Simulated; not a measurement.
**LiPb: a hydrostatic pressure series**

The task here is to estimate one member of a computed series from the others.

Computed with an electronic-structure code (DFT r2SCAN, scalar-relativistic, plane waves, PAW, unless a step's input says otherwise).

1 further run of the same task is left out (set aside as unsound or not needed).

### The system as given

It takes space group Pm-3m (No. 221, cubic). Conventional cell: a = 3.545 Å, b = 3.545 Å, c = 3.545 Å, α = 90.00°, β = 90.00°, γ = 90.00°. Li (site symmetry m-3m) has 8 Pb at 3.07 Å in its first shell of neighbours. Pb (site symmetry m-3m) has 8 Li at 3.07 Å in its first shell of neighbours.

Structure file:

```xyz
2
Lattice="3.5450 0.0000 0.0000 0.0000 3.5450 0.0000 0.0000 0.0000 3.5450" Properties=species:S:1:pos:R:3 pbc="T T T"
Li    1.7725    1.7725    1.7725
Pb    0.0000    0.0000    0.0000
```

This cell was relaxed beforehand with the same method: volume 22.28 Å³/atom, gap on the mesh none (metal).

Set-up of the first run:

input.yaml

```yaml
crystal:
  lattice:
    - [3.5785426074, 0.0, 0.0]
    - [0.0, 3.5785426074, 0.0]
    - [0.0, 0.0, 3.5785426074]
  atoms:
    - { symbol: Li, position: [0.5, 0.5, 0.5] }
    - { symbol: Pb, position: [0.0, 0.0, 0.0] }
basis:
  ecutwfc: 500
kpoints:
  mp_grid: { grid: [12, 12, 12] }
hamiltonian:
  xc: r2scan
scf:
  occupations: { method: gaussian, width: 0.1 }
output:
  forces: true
  stress: true
  eigenvalues: true
relax:
  adjacent_minimum: "off"
  f_tol: 0.008
  max_steps: 50
  cell: { stress_tol: 0.08, p_target: -3.0 }
```

Run with:

```console
$ dft run input.yaml --threads 1 --pin off --max-ram 2560MiB --backend cpu --events-out ev --progress --plain --runs-dir out
```

Steps of the session up to this table: Target pressure -3 GPa; Relaxing at 3 GPa; Target pressure 8 GPa; Relaxing at 15 GPa; Target pressure 30 GPa; 60 GPa.

One table of the session follows, with a row left open; its other results are not shown here.

Lengths are those of the vectors of the cell that was run:

```
P (GPa)  V (Å³/atom)  a (Å)  b (Å)  c (Å)  ΔH (eV/atom)
     -3        24.76  3.672  3.672  3.672        -0.438
      0        22.28  3.545  3.545  3.545         0.000
      3        20.72  3.460  3.460  3.460         0.402
      8            ?      ?      ?      ?             ?
     15        17.35  3.262  3.262  3.262         1.798
     30        15.31  3.129  3.129  3.129         3.318
     60        13.12  2.972  2.972  2.972         5.958
```

Estimate the missing values for P (GPa) = 8.

Worked estimate for «V (Å³/atom)». A straight line through the neighbours (3, 20.72) and (15, 17.35) gives 20.72 + (17.35 − 20.72) × (8 − 3) / (15 − 3) = 19.32; a parabola fitted to 4 rows on both sides gives 19.18.

As computed: V (Å³/atom): 18.98; a (Å): 3.361; b (Å): 3.361; c (Å): 3.361; ΔH (eV/atom): 1.019. In «V (Å³/atom)» the line misses by +0.34 and the parabola by +0.20.

ΔH is E + PV over the energy at zero pressure; a, b and c are the vectors of the computed cell. 

Time and hardware: 7 timed runs behind this (inputs of 2 atoms) took 24 to 38 s of wall time each (median 29 s), on one thread of Arm Neoverse V2. Of these: r2SCAN cell relaxation, 29 s. The hosts were shared with other jobs. The program was a development build.
